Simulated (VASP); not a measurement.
Crystal: BW2.

```xyz
6
Lattice="-2.7840 2.7840 2.3720 2.7840 -2.7840 2.3720 2.7840 2.7840 -2.3720" Properties=species:S:1:pos:R:3 pbc="T T T"
W     0.9421    1.8419    2.3720
W     1.8419   -0.9421    2.3720
W     1.8419    0.9421    0.0000
W     0.9421    3.7261    0.0000
B     0.0000    0.0000    3.5580
B     0.0000    0.0000    1.1860
```

Base run:

- Program: VASP 6.6.1
- Functional: BLYP
- Potentials or basis: VASP PAW PBE potentials, release 64 (W_sv, B)
- Cutoff: 520 eV
- k mesh: 5 × 5 × 5
- Occupations: fermi-dirac, width 0.05 eV
- Spin: no spin polarisation

Its results: pressure 17.3 GPa; largest force 0.090 eV/Å.

Task: After a change of settings the same cell gave: pressure 8.3 GPa; largest force 0.159 eV/Å. Which change was it?
A. functional from BLYP to revPBE
B. functional from BLYP to LDA; potentials or basis from VASP PAW PBE potentials, release 64 (W_sv, B) to VASP PAW LDA potentials, release 64 (W_sv, B)
C. functional from BLYP to RPBE
D. functional from BLYP to PBEsol

Result: A.

Caveats: the PAW data sets were made with another functional, which shifts forces and pressure a little.

Cost: 12 timed runs behind this (inputs of 6 atoms) took 3.4 to 16 min of wall time each (median 5.2 min), on one MPI rank of Intel Xeon Platinum 8488C (Sapphire Rapids). Of these: LDA band structure, 3.5 min; revPBE band structure, 6.2 min. Launch command: `mpirun -np 1 vasp_std > vasp.out`. This isn't a like-for-like benchmark. The hosts were shared with other jobs.
